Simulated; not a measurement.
## Be₂B (Fm-3m)

Method: DFT PBE, scalar-relativistic, plane waves, PAW.

Settings: cutoff 420 eV, Γ-centred mesh 16×16×16 on the computed 3-atom cell, Gaussian smearing of 0.10 eV; no spin polarisation.

The structure is relaxed at this level of theory with its symmetry kept. Whether it is the stable form of this composition wasn't checked.

```cif
data_structure
_symmetry_space_group_name_H-M 'Fm-3m'
_symmetry_Int_Tables_number 225
_cell_length_a 4.5690
_cell_length_b 4.5690
_cell_length_c 4.5690
_cell_angle_alpha 90.000
_cell_angle_beta 90.000
_cell_angle_gamma 90.000
_cell_volume 95.38
loop_
_atom_site_label
_atom_site_type_symbol
_atom_site_symmetry_multiplicity
_atom_site_Wyckoff_symbol
_atom_site_fract_x
_atom_site_fract_y
_atom_site_fract_z
_atom_site_occupancy
Be1 Be 8 c 0.25000 0.75000 0.75000 1
B1 B 4 a 0.00000 0.00000 0.00000 1
```

**Question.** Formation energy from the elements' standard states (uncorrected)?

**Answer.** +0.042 eV/atom.

**Question.** Density of states at the Fermi level?

**Answer.** 0.76 states/eV per cell.

**Question.** Löwdin character within 0.5 eV of the Fermi level?

**Answer.** B 2p 81 %, unprojected 15 %.

**Question.** Bader charges (e)?

**Answer.** Be (2 in the cell) 1.54, B (1 in the cell) -3.08.

Cost: 1 run of about 0.46 core-minutes, on Arm Neoverse V1 (shared hosts).